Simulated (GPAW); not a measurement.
# Se (P3_121) in GPAW: notebook, part 2 of 2

GPAW 26.7.0.

## 3. Relaxation of cell and atoms, revPBE+D4

run.py

```python
from ase.calculators.mixing import SumCalculator
from ase.filters import FrechetCellFilter
from ase.io import read, write
from ase.optimize import BFGS
from dftd4.ase import DFTD4
from gpaw import GPAW, PW

atoms = read('POSCAR')

calc = GPAW(mode=PW(600),
            xc='revPBE',
            kpts={'size': (7, 7, 6), 'gamma': True},
            occupations={'name': 'fermi-dirac', 'width': 0.05},
            nbands=19,
            convergence={'density': 1e-05, 'forces': 0.0001},
            maxiter=150,
            txt='gpaw.txt')
atoms.calc = SumCalculator([calc, DFTD4(method='revpbe')])
opt = BFGS(FrechetCellFilter(atoms), trajectory='relax.traj', logfile='-')
done = opt.run(fmax=0.02, steps=60)
calc.write('gs.gpw')
write('result.traj', atoms)
print('Converged:', done)
print('Cell:', atoms.cell.cellpar().round(4))
print('Volume:', round(atoms.get_volume(), 4))
print(atoms.get_scaled_positions().round(5))
```

POSCAR

```
Se
1.0
    4.3662000000      0.0000000000      0.0000000000
   -2.1831000000      3.7812401180      0.0000000000
    0.0000000000      0.0000000000      4.9536000000
Se
3
Direct
    0.7746000000      0.7746000000      0.0000000000
    0.0000000000      0.2254000000      0.6666666667
    0.2254000000      0.0000000000      0.3333333333
```

Potentials or basis: the program's PAW data sets (release 1.2.1) made for this functional, pw.

Command:

```sh
$ OMP_NUM_THREADS=1 python run.py
```

The run converged. Its results:

```yaml
Free_energy: -11.5310 eV
Relaxed_volume: 23.27 Å³/atom
Relaxed_cell: a = 3.954 Å, b = 3.954 Å, c = 5.156 Å, α = 90.00°, β = 90.00°, γ = 120.00°
Space_group_after_relaxing_to_0.05_Å: P3_121 (No. 152)
Energy_gained_by_relaxing: 50.3 meV/atom
Ionic_steps: 14
Pressure_after_relaxing: 0.0 GPa
Largest_force_after_relaxing: 0.007 eV/Å
Band_gap_on_the_k_mesh: 0.88 eV, indirect (least direct gap 1.07 eV)
Dispersion_energy_per_atom: -0.741 eV
```

Forces in eV/Å, atoms in the order of the input:
```
Se   0.003  0.006  0.000
Se   0.003 -0.006  0.000
Se  -0.007  0.000  0.000
```

Step by step:
| step | energy change (eV) | largest force (eV/Å) | pressure (GPa) | volume (Å³) |
| --- | --- | --- | --- | --- |
| 1 | 0.0000 | 0.4700 | -0.03 | 81.78 |
| 2 | -0.0093 | 0.3564 | -0.46 | 81.78 |
| 3 | -0.0299 | 0.0086 | -1.82 | 81.37 |
| 4 | -0.0381 | 0.0938 | -2.19 | 80.75 |
| 5 | -0.0666 | 0.2895 | -2.72 | 77.83 |
| 6 | -0.1013 | 0.3742 | -2.04 | 72.57 |
| 7 | -0.1121 | 0.3252 | -0.96 | 70.30 |
| 8 | -0.1238 | 0.2084 | -0.13 | 69.86 |
| 9 | -0.1322 | 0.0415 | 0.87 | 70.35 |
| 10 | -0.1340 | 0.0064 | 0.75 | 70.15 |
| 11 | -0.1422 | 0.0719 | 0.38 | 69.51 |
| 12 | -0.1482 | 0.0887 | 0.00 | 69.31 |
| 13 | -0.1503 | 0.0510 | -0.12 | 69.58 |
| 14 | -0.1508 | 0.0068 | -0.04 | 69.80 |

Final structure:
```xyz
3
Lattice="3.9540 0.0000 0.0000 -1.9770 3.4242 0.0000 0.0000 0.0000 5.1556" Properties=species:S:1:pos:R:3 pbc="T T T"
Se    1.4709    2.5477    0.0000
Se   -0.5061    0.8766    3.4371
Se    1.0122    0.0000    1.7185
```

Levels at points of the mesh, in eV from the valence-band top:
```csv
k point,band 5,band 6,band 7,band 8,band 9,band 10,band 11,band 12,band 13,band 14
"(0.00, 0.00, 0.00)",-3.27,-3.27,-1.83,-1.83,-0.60,1.46,1.46,2.16,6.49,6.49
"(0.00, 0.00, 0.50)",-3.03,-3.03,-1.41,-1.20,-1.20,0.88,0.96,0.96,5.51,7.07
```

Caveat: the real-space grid changes only in steps as the cell moves; an odd mesh through Γ misses points on the zone boundary, where band edges often lie; the volume moved by -15 % from the deposited cell, more than functionals usually miss.

## 4. Single point, PBE

run.py

```python
from ase.dft.bandgap import bandgap
from ase.io import read, write
from ase.units import Bohr, GPa
from gpaw import GPAW, PW
from gpaw.elf import elf_from_dft_calculation

atoms = read('Se.xyz')

calc = GPAW(mode=PW(600),
            xc='PBE',
            kpts={'size': (7, 7, 6), 'gamma': True},
            occupations={'name': 'methfessel-paxton', 'order': 0, 'width': 0.012},
            nbands=19,
            convergence={'density': 1e-05, 'energy': 1e-05},
            maxiter=150,
            txt='gpaw.txt')
atoms.calc = calc
energy = atoms.get_potential_energy()
forces = atoms.get_forces()
stress = atoms.get_stress()
calc.write('gs.gpw')
write('result.traj', atoms)
print(f'Energy: {energy:.6f} eV')
print('Forces (eV/A):')
print(forces.round(4))
print('Stress (GPa):', (stress / GPa).round(3))
print('Fermi level:', round(calc.get_fermi_level(), 4), 'eV')
print(f'Gap: {bandgap(calc)[0]:.4f} eV, direct: {bandgap(calc, direct=True)[0]:.4f} eV')

# fields on the real-space grid
write('density.cube', atoms, data=calc.get_pseudo_density() * Bohr**3)
write('potential.cube', atoms, data=calc.get_electrostatic_potential())
write('elf.cube', atoms, data=elf_from_dft_calculation(calc).data)
```

Se.xyz

```xyz
3
Lattice="4.3662000000 0.0000000000 0.0000000000 -2.1831000000 3.7812401180 0.0000000000 0.0000000000 0.0000000000 4.9536000000" Properties=species:S:1:pos:R:3 pbc="T T T"
Se     1.6910292600      2.9289485954      0.0000000000
Se    -0.4920707400      0.8522915226      3.3024000002
Se     0.9841414800      0.0000000000      1.6511999998
```

Potentials or basis: GPAW PAW data sets (gpaw-data 1.2.1), pw.

Command:

```sh
$ OMP_NUM_THREADS=1 python run.py
```

gpaw.txt:

```text
__  _  _
 | _ |_)|_||  |
 |__||  | ||/\| - 26.7.0

Input parameters:
  mode=PW(ecut=600.0),
  convergence={'density': 1e-05, 'energy': 1e-05},
  kpts=MonkhorstPack(size=(7, 7, 6), gamma=True),
  maxiter=150,
  nbands=19,
  occupations=Occupations(name='methfessel-paxton', order=0, width=0.012),
  xc=XC(name='PBE')

Diagonalizing LCAO Hamiltonian
Converting LCAO to pw mode

       Se

           Se
              Se

Atoms  # Å, Bohr magnetons
|   | symbol |         x |        y |        z |    initial magnetic moments |
|---|--------|-----------|----------|----------|-----------------------------|
| 0 |     Se |  1.691029 | 2.928949 | 0.000000 | ( 0.0000,  0.0000,  0.0000) |
| 1 |     Se | -0.492071 | 0.852292 | 3.302400 | ( 0.0000,  0.0000,  0.0000) |
| 2 |     Se |  0.984141 | 0.000000 | 1.651200 | ( 0.0000,  0.0000,  0.0000) |

Unit cell  # Å
| periodic |         x |        y |        z |  lengths |     angles |
|----------|-----------|----------|----------|----------|------------|
|      yes |  4.366200 | 0.000000 | 0.000000 | 4.366200 |  90.000000 |
[... 140 lines left out ...]
  Entropy:           0.000000
  Spinorbit:         0.000000
  ----------------------------
  Free energy:     -10.428408
  Extrapolated:    -10.428408

dipole moment: (-8.038328, -13.922793, -18.239505)  # |e|*Ang

Fermi level: 5.300
Eigenvalues  # (at kpt = [0.000, 0.000, 0.000])
| band index |      eig [eV] | occ [0-2] |
|------------|---------------|-----------|
|          0 |       -11.373 |     2.000 |
|          1 |        -7.250 |     2.000 |
|          2 |        -7.250 |     2.000 |
|          3 |         0.637 |     2.000 |
|          4 |         0.637 |     2.000 |
|          5 |         0.716 |     2.000 |
[... 9 lines left out ...]
|         15 |        12.895 |     0.000 |
|         16 |        13.192 |     0.000 |
|        ... |               |           |
|         18 |        13.247 |     0.000 |

Gap: 1.212 eV
Transition (v -> c):
  (s=0, k=77, n=8, [0.43, 0.14, 0.50]) -> (s=0, k=3, n=9, [0.00, 0.00, 0.50])
Direct/indirect transitions are different
Direct gap: 1.469 eV
Transition at: (s=0, k=77, n=8, [0.43, 0.14, 0.50])

Forces  # eV/Ang
|        x |        y |        z |
|----------|----------|----------|
| -0.20997 | -0.36369 |  0.00000 |  # Se   0
| -0.20996 |  0.36367 |  0.00002 |  # Se   1
|  0.41993 |  0.00000 | -0.00002 |  # Se   2

Stress tensor  # eV/Ang^3
|         x |         y |         z |
|-----------|-----------|-----------|
| -0.013808 |  0.000000 |  0.000000 |
|  0.000000 | -0.013808 | -0.000000 |
|  0.000000 | -0.000000 | -0.025035 |

# Writing to gs.gpw (mode='')
```

Results:

| Property | Result |
| --- | --- |
| Free energy | -10.4284 eV |
| Pressure | 2.8 GPa |
| Largest force | 0.420 eV/Å |
| Band gap on the k mesh | 1.21 eV, indirect (least direct gap 1.47 eV) |

Forces in eV/Å, atoms in the order of the input:
```
Se  -0.210 -0.364  0.000
Se  -0.210  0.364  0.000
Se   0.420  0.000  0.000
```

Caveat: an odd mesh through Γ misses points on the zone boundary, where band edges often lie.

## 5. Summary

| task | level | potentials or basis | cell | smearing | optimizer | fmax | max steps | convergence | gap on the mesh (eV) | pressure (GPa) | relaxed volume (Å³/atom) | largest force (eV/Å) |
| --- | --- | --- | --- | --- | --- | --- | --- | --- | --- | --- | --- | --- |
| relaxation of cell and atoms | revPBE+D3(BJ) | the program's PAW data sets (release 1.2.1) made for this functional, pw | relaxed | fermi-dirac 0.05 eV | BFGS | 0.02 eV/Å | 60 | density=1e-05 forces=0.0001 | 0.88 | -0.1 | 23.28 | 0.02 |
| relaxation of cell and atoms | revPBE+D4 | the program's PAW data sets (release 1.2.1) made for this functional, pw | relaxed | fermi-dirac 0.05 eV | BFGS | 0.02 eV/Å | 60 | density=1e-05 forces=0.0001 | 0.88 | 0.0 | 23.27 | 0.01 |
| single point | PBE | GPAW PAW data sets (gpaw-data 1.2.1), pw | as given | gaussian 0.012 eV | - | - | - | - | 1.21 | 2.8 | - | 0.42 |

Alike in all rows: no spin polarisation; k mesh 7 × 7 × 6; cutoff (eV) 600.

Caveats: an odd mesh through Γ misses points on the zone boundary, where band edges often lie; the real-space grid changes only in steps as the cell moves (some runs); the volume moved by -15 % from the deposited cell, more than functionals usually miss (some runs).

Total energies depend on the potentials used, so only differences within one code and one set of settings carry meaning.
